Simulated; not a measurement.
The cell is COD entry 1525464, as deposited and not checked against the literature; nothing was relaxed.

An input for Ba$_{3}$PbO: DFT, PBE, PAW with the program's default frozen-core files, scalar-relativistic.

```yaml
crystal:
  lattice:
    - [5.459, 0.0, 0.0]
    - [0.0, 5.459, 0.0]
    - [0.0, 0.0, 5.459]
  atoms:
    - { symbol: Ba, position: [0.0, 0.5, 0.5] }
    - { symbol: Ba, position: [0.5, 0.0, 0.5] }
    - { symbol: Ba, position: [0.5, 0.5, 0.0] }
    - { symbol: Pb, position: [0.0, 0.0, 0.0] }
    - { symbol: O, position: [0.5, 0.5, 0.5] }
kpoints:
  mp_grid: { grid: [5, 5, 5] }
  band_path:
    path:
      - [0.0, 0.0, 0.0]
      - [0.0, 0.5, 0.0]
      - [0.5, 0.5, 0.0]
      - [0.0, 0.0, 0.0]
      - [0.5, 0.5, 0.5]
      - [0.0, 0.5, 0.0]
      - [0.5, 0.5, 0.5]
      - [0.5, 0.5, 0.0]
    npoints: 8
scf:
  occupations: { method: fermi_dirac, width: 0.01 }
hamiltonian:
  xc: pbe
  pseudopotentials: { kind: paw }
output:
  forces: true
  stress: true
  eigenvalues: true
  efg: { contact_densities: true }
  populations: true
  bader: true
  dos: { projected: true, de: 0.2, e_range: [-14, 8] }
```

Set-up and iterations as logged by the program (the results part is left out, to be predicted):

```
Engine: dft
Pseudopotentials: kind: paw
Pseudopotential: Ba, paw, valence charge 10, recommended cutoff 420 eV (normal)
Pseudopotential: Pb, paw, valence charge 14, recommended cutoff 420 eV (normal)
Pseudopotential: O, paw, valence charge 6, recommended cutoff 420 eV (normal)
Functional definition: PBE
  parameter kappa = 0.804
  parameter beta = 0.06672455060314922
  exchange = pbe_x(kappa = kappa, mu = beta*pi^2/3)
  correlation = pbe_c(beta = beta)
Crystal: 5 atoms, lattice volume = 162.682 Å³
Basis set: ecut = 420 eV, 3191 PW (Γ), exchange–correlation on 80×80×80 points (8 copies of the dense FFT grid, shifted against one another)
Bands: 30, of which v1, the nominal top of the filled ones, is band 25 counted from 1 (24 counted from 0)
Symmetry: 48 space group operations
Space group: Pm-3m (ITA 221), of the structure as read, at distance tolerance 5.5e-5 Å
k-points: 10 of 125
Non-local potential: Ba, projectors of the file, l = 0: 3, l = 1: 2, l = 2: 2, l = 3: 2
Non-local potential: Pb, projectors of the file, l = 0: 2, l = 1: 2, l = 2: 2, l = 3: 2
Non-local potential: O, projectors of the file, l = 0: 2, l = 1: 2, l = 2: 1
PAW form: soft (Blöchl's): semilocal exchange-correlation on the pseudo side does not see the compensation charge
PAW one-centre angular grid: Ba, 194 points (default); XC on 64 Gauss nodes
PAW one-centre angular grid: Pb, 590 points (default); XC on 64 Gauss nodes
PAW one-centre angular grid: O, 110 points (default); XC on 64 Gauss nodes
Initial density: superposition of atomic densities (neutral atoms: chi_scale 0, normalization atom), corrected by the library's trained network
Initial wavefunctions: pseudopotential atomic-orbital guess
Functional: x = pbe(κ = 0.804, μ = 0.2195149727645171), c = pbe(β = 0.06672455060314922)
SCF iter   1: F=—  HF=-30326.914492 eV  |F-HF|=—  |Δ(HF+E_count)|=         —  Δρ=1.21e-3  dr2=9.22e-3  ethr=1.77e-3  ⟨swp⟩=10.8  Hψ=1828  notcnv=0
SCF iter   2: F=—  HF=-30326.912971 eV  |F-HF|=—  |Δ(HF+E_count)|=   1.52e-3  Δρ=7.81e-4  dr2=1.42e-3  ethr=1.84e-5  ⟨swp⟩=3.0  Hψ=570  notcnv=0  defer=7
SCF iter   3: F=—  HF=-30326.912976 eV  |F-HF|=—  |Δ(HF+E_count)|=   5.08e-6  Δρ=5.04e-4  dr2=6.55e-4  ethr=2.84e-6  ⟨swp⟩=2.0  Hψ=556  notcnv=0  defer=7
SCF iter   4: F=—  HF=-30326.912920 eV  |F-HF|=—  |Δ(HF+E_count)|=   5.69e-5  Δρ=2.11e-4  dr2=8.78e-5  ethr=1.31e-6  ⟨swp⟩=2.1  Hψ=499  notcnv=0  defer=7
SCF iter   5: F=—  HF=-30326.912941 eV  |F-HF|=—  |Δ(HF+E_count)|=   2.14e-5  Δρ=4.14e-5  dr2=4.52e-6  ethr=1.76e-7  ⟨swp⟩=2.0  Hψ=522  notcnv=0  defer=7
SCF iter   6: F=-30326.912942 eV  HF=-30326.912942 eV  |F-HF|=4.10e-8  |Δ(HF+E_count)|=   7.11e-7  Δρ=6.01e-6  dr2=5.94e-8  ethr=2.00e-10  ⟨swp⟩=7.9  Hψ=1704  notcnv=0
```

Q: What pressure will this run report?

A: 1.17 GPa (positive in compression).

Q: Is there a band gap?

A: None at this level of theory (metallic, semimetallic, or a small gap that the functional closes).

The run behind this (5 atoms in its input) took 17 s (wall time) on 2 threads (processor not recorded). The program was a development build.
